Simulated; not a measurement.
Fe:

```
CELL_PARAMETERS angstrom
2.43416 0.00000 0.00000
-1.21708 2.10804 0.00000
0.00000 0.00000 3.84193
ATOMIC_POSITIONS crystal
Fe 0.66667 0.33333 0.75000
Fe 0.33333 0.66667 0.25000
```

This isn't the form of Fe at room conditions, which is bcc.

Program: an electronic-structure code. Alike in all runs: potentials or basis built-in PAW; cell as given; k mesh 12 × 12 × 7.

**Question.** Order these runs on this cell by their pressure, lowest first.
A. level PBE+D4+U; spin collinear, ferrimagnetic start; U Fe d U = 5.0 eV; cutoff (eV) 420; smearing methfessel-paxton 0.2 eV; hubbard projectors ortho-atomic (the default); double counting fll (the default)
B. level LDA+U; spin collinear, antiferromagnetic start; U Fe d U = 7.0 eV; fixed moment (μB) 0; cutoff (eV) 420; smearing methfessel-paxton 0.1 eV; points for each segment of the path 14; hubbard projectors ortho-atomic (the default); double counting fll (the default)
C. level r2SCAN; spin collinear, ferromagnetic start; cutoff (eV) 500; smearing fermi-dirac 0.05 eV; points for each segment of the path 14

**Answer.** C (56.6 GPa), B (91.3 GPa), A (92.9 GPa).

Caveats: the magnetic or orbital state may not be the lowest; the pressure on the cell as given is tens of GPa; the PAW data sets come from PBE, with cores solved anew for the run's functional, which leaves a small shift of forces and pressure (some runs); the U is typed as a test and isn't derived for this compound (some runs); pairwise dispersion overbinds metals, which lowers pressure and volume (some runs); the total moment is fixed, so each spin has its own Fermi level (some runs); the thresholds are loose for stress (some runs).

Wall time of the runs with 2 atoms in the input: r2SCAN band structure, 31 s; LDA+U band structure, 10 min; PBE+D4+U single point, 13 min. They ran on 2 threads of Intel Xeon at 2.5 GHz (Skylake/Cascade Lake). Launch command: `dft run input.yaml --threads 2 --pin off --max-ram 5632MiB --backend cpu --events-out ev --progress --plain --runs-dir out`. This isn't a like-for-like benchmark. The hosts were shared with other jobs. The program was a development build.
